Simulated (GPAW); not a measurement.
# Al2O3 (R3m) in GPAW: band structure with LDA

Aim: the band structure of Al2O3 with LDA.

Program: GPAW 26.7.0. These are calculated values, not measurements. Logs are shortened: lines on timing, memory, paths and dates and some standing lists are left out, and cuts for length are marked. The log counts tension as positive stress, the text compression.

## 1. Starting point

It takes space group R3m (No. 160, trigonal). The conventional cell has a = 3.002 Å, b = 3.002 Å, c = 17.300 Å, α = 90.00°, β = 90.00°, γ = 120.00°. Al (site symmetry 3m) has 5 O at 1.73 to 1.96 Å as nearest neighbours. Around Al (site symmetry 3m) lie 6 O at 1.96 to 1.98 Å. O (site symmetry 3m) has 4 Al at 1.96 Å as nearest neighbours. O (site symmetry 3m) has 4 Al at 1.92 to 1.98 Å as nearest neighbours. O (site symmetry 3m) has 3 Al at 1.73 Å as nearest neighbours.

Measurements of this composition are mostly on another form, of space group No. 167.

## 2. Band structure, LDA

Contents of run.py:

```python
from ase import Atoms
from ase.dft.bandgap import bandgap
from ase.io import write
from ase.units import GPa
from gpaw import GPAW, PW

atoms = Atoms(['Al', 'Al', 'O', 'O', 'O'],
              cell=[[1.500843248, 0.8665122532, 5.76671378],
                    [-1.500843248, 0.8665122532, 5.76671378],
                    [0.0, -1.7330245065, 5.76671378]],
              scaled_positions=[[0.30673961, 0.30673961, 0.30673961],
                                [0.80706128, 0.80706128, 0.80706128],
                                [0.19349481, 0.19349481, 0.19349481],
                                [0.41787587, 0.41787587, 0.41787587],
                                [0.97182741, 0.97182741, 0.97182741]],
              pbc=True)

calc = GPAW(mode=PW(800),
            xc='LDA',
            kpts={'size': (7, 7, 7), 'gamma': True},
            occupations={'name': 'fermi-dirac', 'width': 0.05},
            nbands=24,
            convergence={'density': 1e-05, 'energy': 1e-05},
            maxiter=150,
            txt='gpaw.txt')
atoms.calc = calc
energy = atoms.get_potential_energy()
forces = atoms.get_forces()
stress = atoms.get_stress()
calc.write('gs.gpw')
write('result.traj', atoms)
print(f'Energy: {energy:.6f} eV')
print('Forces (eV/A):')
print(forces.round(4))
print('Stress (GPa):', (stress / GPa).round(3))
print('Fermi level:', round(calc.get_fermi_level(), 4), 'eV')
print(f'Gap: {bandgap(calc)[0]:.4f} eV, direct: {bandgap(calc, direct=True)[0]:.4f} eV')

path = atoms.cell.bandpath('GLB1,BZGX,QFP1Z,LP', npoints=60, eps=1e-4)
bs_calc = calc.fixed_density(kpts=path, symmetry='off', nbands=36,
                             convergence={'bands': 'CBM+6.0', 'eigenstates': 1e-6}, txt='bands.txt')
bs = bs_calc.band_structure()
bs.write('bs.json')
print(f'Gap on the path: {bandgap(bs_calc)[0]:.4f} eV')
```

Potentials or basis: the program's PAW data sets (release 1.2.1) made for this functional, pw.

Run with:

```sh
$ OMP_NUM_THREADS=1 python run.py
```

gpaw.txt:

```text
__  _  _
 | _ |_)|_||  |
 |__||  | ||/\| - 26.7.0

Input parameters:
  mode=PW(ecut=800.0),
  convergence={'density': 1e-05, 'energy': 1e-05},
  kpts=MonkhorstPack(size=(7, 7, 7), gamma=True),
  maxiter=150,
  nbands=24,
  occupations=Occupations(name='fermi-dirac', width=0.05),
  xc=XC(name='LDA')

Diagonalizing LCAO Hamiltonian
Converting LCAO to pw mode

       O

       Al

       O

       Al

       O

Atoms  # Å, Bohr magnetons
|   | symbol |         x |         y |         z |    initial magnetic moments |
|---|--------|-----------|-----------|-----------|-----------------------------|
| 0 |     Al | -0.000000 | -0.000000 |  5.306639 | ( 0.0000,  0.0000,  0.0000) |
| 1 |     Al |  0.000000 | -0.000000 | 13.962274 | ( 0.0000,  0.0000,  0.0000) |
| 2 |      O | -0.000000 | -0.000000 |  3.347488 | ( 0.0000,  0.0000,  0.0000) |
| 3 |      O |  0.000000 | -0.000000 |  7.229312 | ( 0.0000,  0.0000,  0.0000) |
| 4 |      O | -0.000000 | -0.000000 | 16.812752 | ( 0.0000,  0.0000,  0.0000) |

Unit cell  # Å
| periodic |         x |         y |        z |  lengths |    angles |
|----------|-----------|-----------|----------|----------|-----------|
|      yes |  1.500843 |  0.866512 | 5.766714 | 6.021492 | 28.866005 |
|      yes | -1.500843 |  0.866512 | 5.766714 | 6.021492 | 28.866005 |
|      yes |  0.000000 | -1.733025 | 5.766714 | 6.021492 | 28.866005 |

Number of symmetries: 6
Symmetry operations  # r_c * U_cc + t_c -> r_c
|   | kind |            matrix            |
|---|------|------------------------------|
| 0 |  E   |  1, 0, 0,  0, 1, 0,  0, 0, 1 |
| 1 |  σ   |  1, 0, 0,  0, 0, 1,  0, 1, 0 |
| 2 |  σ   |  0, 1, 0,  1, 0, 0,  0, 0, 1 |
| 3 |  C3  |  0, 1, 0,  0, 0, 1,  1, 0, 0 |
| 4 |  C3  |  0, 0, 1,  1, 0, 0,  0, 1, 0 |
| 5 |  σ   |  0, 0, 1,  0, 1, 0,  1, 0, 0 |

BZ-sampling:
  Number of BZ points: 343
  Number of IBZ points: 44

  Monkhorst-Pack size: [7, 7, 7]
  Monkhorst-Pack shift: [0, 0, 0]

K-points  # in reciprocal-cell coordinates
|     |                                coordinates |     weight |
|-----|--------------------------------------------|------------|
|   0 | (  0.00000000,   0.00000000,   0.00000000) | 0.00291545 |
|   1 | (  0.14285714,   0.00000000,  -0.14285714) | 0.01749271 |
|   2 | (  0.14285714,   0.00000000,   0.00000000) | 0.01749271 |
|   3 | (  0.14285714,   0.14285714,  -0.14285714) | 0.01749271 |
|   4 | (  0.14285714,   0.14285714,   0.00000000) | 0.01749271 |
|   5 | (  0.14285714,   0.14285714,   0.14285714) | 0.00583090 |
|   6 | (  0.28571429,  -0.14285714,  -0.14285714) | 0.01749271 |
|   7 | (  0.28571429,   0.00000000,  -0.28571429) | 0.01749271 |
|   8 | (  0.28571429,   0.00000000,  -0.14285714) | 0.03498542 |
|   9 | (  0.28571429,   0.00000000,   0.00000000) | 0.01749271 |
| ... |                                            |            |
|  43 | (  0.42857143,   0.42857143,   0.42857143) | 0.00583090 |

Plane wave coefficients: 2327
Cutoff: 800.0 eV

Spin-components: 1 (collinear spins)
Bands:           24
Projectors:      25
Spin-degeneracy: 2
Datatype:        complex128

Parallelization:
  kpt:    1
  domain: 1
  band:   1

Density:
  Valence electrons: 24.0
  Components: 1
  Grid points: [40 40 40]
  Charge: 0.0  # |e|

Potential:
  Grid points: [40 40 40]

species:
  Al:
    name:    Aluminium
    Z:       13.0
    valence: 3
    core:    10
    charge:  0.0  # [|e|]
    compensation charges:
      type: gauss
      rc: 0.34  # [Å]
      lmax: 2
    cutoffs:
      filter: 1.91  # [Å]
      core: 2.36  # [Å]
    projectors
    | kind |    occ | energy [eV] | rcut [Å] |
    |------|--------|-------------|----------|
    |   3s |  2.000 |      -7.830 |    1.085 |
    |   3p |  1.000 |      -2.783 |    1.085 |
    |    s |        |      19.382 |    1.085 |
    |    p |        |      24.428 |    1.085 |
    |    d |        |       0.000 |    1.085 |

    Using partial waves for Al as LCAO basis

  O:
    name:    Oxygen
    Z:       8.0
    valence: 6
    core:    2
    charge:  0.0  # [|e|]
    compensation charges:
      type: gauss
      rc: 0.21  # [Å]
      lmax: 2
    cutoffs:
      filter: 1.17  # [Å]
      core: 0.83  # [Å]
    projectors
    | kind |    occ | energy [eV] | rcut [Å] |
    |------|--------|-------------|----------|
    |   2s |  2.000 |     -23.752 |    0.688 |
    |   2p |  4.000 |      -9.195 |    0.598 |
    |    s |        |       3.459 |    0.688 |
    |    p |        |      18.016 |    0.598 |
    |    d |        |       0.000 |    0.619 |

    Using partial waves for O as LCAO basis

Reference energy: -19240.566820  # eV

eigensolver:
  PPCG
  Converge bands: occupied
  niter=2

density mixing:
  MSR1-Mixer
  Pratt-step length: 0.05
  Maximum mixing coefficient: 0.75
  Old densities: 10
  SVD Regularization: 0.005
  Good broyden scale: 1.0
  Trust region scale: 1.0
  Backstep threshold: 4.0
  History deletion threshold: 6.0
  Fourier metric: weight=20.0, sigma=0.015

occupation numbers:
  Fermi-Dirac:
    width: 0.0500  # eV

poisson solver:
  ecut: 6400.0  # eV

xc functional:
  name: None

convergence criteria:
- Maximum integral of absolute [dens]ity change: 1e-05 electrons / valence electron
- Maximum [total energy] change in last 3 cyles: 1e-05 eV / valence electron
- Maximum integral of absolute [eigenst]ate change: 4e-08 eV^2 / valence electron
maximum number of iterations: 150

SCF iterations
|iter     | |      energy | eigst |  dens |
|---------|-|-------------|-------|-------|
|iter:   1| |  -45.594922 | +0.00 |       |
|iter:   2| |  -44.573945 | -2.09 | -0.70 |
|iter:   3| |  -41.506253 | -0.99 | -0.75 |
|iter:   4| |  -41.488140 | -3.37 | -1.35 |
|iter:   5| |  -41.486713 | -3.77 | -1.66 |
|iter:   6| |  -41.486772 | -5.79 | -2.82 |
|iter:   7| |  -41.486780c| -6.06 | -3.25 |
|iter:   8| |  -41.486776c| -6.70 | -3.76 |
|iter:   9| |  -41.486776c| -7.94c| -4.62 |
|iter:  10| |  -41.486776c| -8.70c| -5.07c|

Converged in 10 steps
Energy contributions relative to reference atoms: (reference = -19240.566820)

Energy contributions:
  Kinetic:          44.602412
  Coulomb:         -40.210176
  Zero:              0.641321
  External:          0.000000
  Xc:              -46.520333
  Entropy:          -0.000000
  Spinorbit:         0.000000
  ----------------------------
  Free energy:     -41.486776
  Extrapolated:    -41.486776

dipole moment: (-0.000000, -0.000000, 39.602556)  # |e|*Ang

Fermi level: 7.007
Eigenvalues  # (at kpt = [0.000, 0.000, 0.000])
| band index |      eig [eV] | occ [0-2] |
|------------|---------------|-----------|
|          0 |       -13.522 |     2.000 |
|        ... |               |           |
|          4 |         1.585 |     2.000 |
|          5 |         2.180 |     2.000 |
|          6 |         2.180 |     2.000 |
|          7 |         4.163 |     2.000 |
|          8 |         4.163 |     2.000 |
|          9 |         5.073 |     2.000 |
|         10 |         5.073 |     2.000 |
|         11 |         6.110 |     2.000 |
|         12 |        10.345 |     0.000 |
|         13 |        13.628 |     0.000 |
|         14 |        13.810 |     0.000 |
|         15 |        18.338 |     0.000 |
|         16 |        18.338 |     0.000 |
|         17 |        19.681 |     0.000 |
|         18 |        19.832 |     0.000 |
|         19 |        19.832 |     0.000 |
|        ... |               |           |
|         23 |        25.019 |     0.000 |

Gap: 4.234 eV
Transition (v -> c):
  (s=0, k=0, n=11, [0.00, 0.00, 0.00]) -> (s=0, k=0, n=12, [0.00, 0.00, 0.00])
No difference between direct/indirect transitions

Forces  # eV/Ang
|        x |        y |        z |
|----------|----------|----------|
|  0.00000 | -0.00000 |  0.00740 |  # Al   0
|  0.00000 |  0.00000 | -0.02737 |  # Al   1
| -0.00000 | -0.00000 |  0.00900 |  # O    2
|  0.00000 | -0.00000 |  0.01991 |  # O    3
|  0.00000 |  0.00000 | -0.00905 |  # O    4

Stress tensor  # eV/Ang^3
|         x |         y |         z |
|-----------|-----------|-----------|
|  0.003816 | -0.000000 | -0.000000 |
| -0.000000 |  0.003816 |  0.000000 |
| -0.000000 |  0.000000 |  0.017157 |

# Writing to gs.gpw (mode='')
```

It took 3.8 min on 1 thread of Arm Neoverse V1, shared host; peak memory 0.46 GiB.

What came out:

```yaml
Free_energy: -41.4868 eV
Pressure: -1.3 GPa
Largest_force: 0.027 eV/Å
Band_gap_on_the_k_mesh: 4.23 eV, direct
Band_gap_along_the_path: 4.23 eV, direct
```

Forces in eV/Å, atoms in the order of the input:
```
Al   0.000  0.000  0.007
Al   0.000  0.000 -0.027
O    0.000  0.000  0.009
O    0.000  0.000  0.020
O    0.000  0.000 -0.009
```

Levels at the corners of the path, in eV from the valence-band top:
```csv
point,band 9,band 10,band 11,band 12,band 13,band 14,band 15
Γ,-1.95,-1.04,-1.04,0.00,4.23,7.52,7.70
L,-2.96,-2.40,-1.16,-0.92,6.72,7.91,9.43
B1,-3.28,-2.31,-1.49,-0.90,7.90,9.75,9.96
B,-3.28,-2.31,-1.49,-0.90,7.90,9.75,9.96
Z,-1.87,-1.81,-1.10,-1.10,5.69,6.38,7.47
Γ,-1.95,-1.04,-1.04,0.00,4.23,7.52,7.70
X,-3.36,-2.12,-1.63,-0.90,7.91,9.74,9.97
Q,-3.36,-2.12,-1.63,-0.90,7.91,9.74,9.97
F,-2.61,-2.42,-1.46,-1.23,6.52,8.00,9.00
P1,-2.70,-1.88,-1.38,-1.23,6.56,7.99,9.11
Z,-1.87,-1.81,-1.10,-1.10,5.69,6.38,7.47
L,-2.96,-2.40,-1.16,-0.92,6.72,7.91,9.43
P,-2.70,-1.88,-1.38,-1.23,6.56,7.99,9.11
```

Caveat: the program warned that so skewed a cell can give wrong results. A hybrid or GW would open this gap; LDA tends to underestimate it.
